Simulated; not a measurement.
Theory: DFT PBE, scalar-relativistic, plane waves, PAW. All cells share a 420 eV cutoff and Γ-centred k meshes spaced at most about 0.3 Å⁻¹ (2π included). No spin polarisation.

All energies are static (0 K, no zero-point motion).

Compare these two cells of Na₃Sb, each relaxed at this level.

A.

```cif
data_structure
_symmetry_space_group_name_H-M 'P6_3/mmc'
_symmetry_Int_Tables_number 194
_cell_length_a 5.3695
_cell_length_b 5.3695
_cell_length_c 9.5530
_cell_angle_alpha 90.000
_cell_angle_beta 90.000
_cell_angle_gamma 120.000
_cell_volume 238.53
loop_
_atom_site_label
_atom_site_type_symbol
_atom_site_symmetry_multiplicity
_atom_site_Wyckoff_symbol
_atom_site_fract_x
_atom_site_fract_y
_atom_site_fract_z
_atom_site_occupancy
Na1 Na 2 b 0.00000 0.00000 0.25000 1
Na2 Na 4 f 0.33333 0.66667 0.58239 1
Sb1 Sb 2 c 0.33333 0.66667 0.25000 1
```

B.

```cif
data_structure
_symmetry_space_group_name_H-M 'P6/mmm'
_symmetry_Int_Tables_number 191
_cell_length_a 5.5359
_cell_length_b 5.5359
_cell_length_c 5.9995
_cell_angle_alpha 90.000
_cell_angle_beta 90.000
_cell_angle_gamma 120.000
_cell_volume 159.23
loop_
_atom_site_label
_atom_site_type_symbol
_atom_site_symmetry_multiplicity
_atom_site_Wyckoff_symbol
_atom_site_fract_x
_atom_site_fract_y
_atom_site_fract_z
_atom_site_occupancy
Na1 Na 1 b 0.00000 0.00000 0.50000 1
Na2 Na 2 c 0.33333 0.66667 0.00000 1
Sb1 Sb 1 a 0.00000 0.00000 0.00000 1
```

Task: Which is lower in energy, and by how much?

Result: A is lower, by 84 meV/atom. A has the Na3As type, space group P6_3/mmc (No. 194), 29.8 Å³/atom and a gap of 0.39 eV on its mesh; B has the Li3N type, space group P6/mmm (No. 191), 39.8 Å³/atom and a gap of 0.38 eV. Counting Na atoms around Sb (those within 1.25 times the shortest such distance or 1.15 times the sum of covalent radii; a plus sign parts nearer from farther groups), A has Sb 5+6 and B has Sb 8. The denser one is the lower, and pressure would at first widen the difference. Origin: A, reached from a cell as deposited in COD, among other starts; B, invented.

Spin–orbit coupling, which can matter for Sb, is left out. Kohn–Sham gaps at this level usually fall short of measured ones. The missing spin–orbit coupling can work the other way here. Cells relaxed within their symmetry can be saddle points.
